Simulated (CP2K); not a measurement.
# Ti3AlN under changes of volume

One of the cells (13.956 Å³/atom); the others are scaled copies at fixed shape and fractional positions:

```
Ti Al N
1.0
     4.11701    0.00000    0.00000
     0.00000    4.11701    0.00000
     0.00000    0.00000    4.11701
Ti Al N
3 1 1
Direct
  0.00000 0.50000 0.50000
  0.50000 0.50000 0.00000
  0.50000 0.00000 0.50000
  0.00000 0.00000 0.00000
  0.50000 0.50000 0.50000
```

The cell comes from a database or a generator and needn't be the stable form of this composition.

```yaml
Program: CP2K 2026.2
Functional: PBE
Potentials_or_basis: POTENTIAL_UZH Ti GTH-PBE-q12, Al GTH-PBE-q3, N GTH-PBE-q5; TZVP-MOLOPT-PBE-GTH basis
Density_cutoff: 6123 eV
k_mesh: 7 × 7 × 7
Occupations: fermi-dirac, width 0.05 eV
Spin: no spin polarisation
```

```tsv
volume (Å³/atom)	energy over the lowest point (meV/atom)	pressure (GPa)
13.119	38.16	13.5
13.398	18.51	9.2
13.677	?	?
13.956	0.09	1.7
14.236	0.00	-1.5
14.515	5.21	-4.4
14.794	15.22	-7.0
```

Task: What does the run at 13.677 Å³/atom give?

Result: Energy over the lowest point 6.04 meV/atom; pressure 5.3 GPa.

Worked out: A Birch-Murnaghan fit of order 3 (a polynomial in V^(-2/3)) to the other rows has its minimum at 14.10 Å³/atom with B0 = V·E''(V) = 161 GPa and B' = 4.1. It gives 6.05 meV/atom at 13.677 Å³/atom, against the run's 6.04, and -dE/dV = 5.2 GPa, against 5.3.

Energies are extrapolated to zero smearing.

Caveats: the basis of atomic orbitals isn't converged, which shifts pressures, moduli and gaps.

Time and hardware: 7 timed runs behind this (PBE single point; inputs of 5 atoms) took 80 s to 4.4 min of wall time each (median 2.3 min), on one thread of Arm Neoverse V1. Launch command: `OMP_NUM_THREADS=1 cp2k.psmp -i ti3aln_eos.inp -o ti3aln_eos.out`. The hosts were shared with other jobs, which can slow a run.
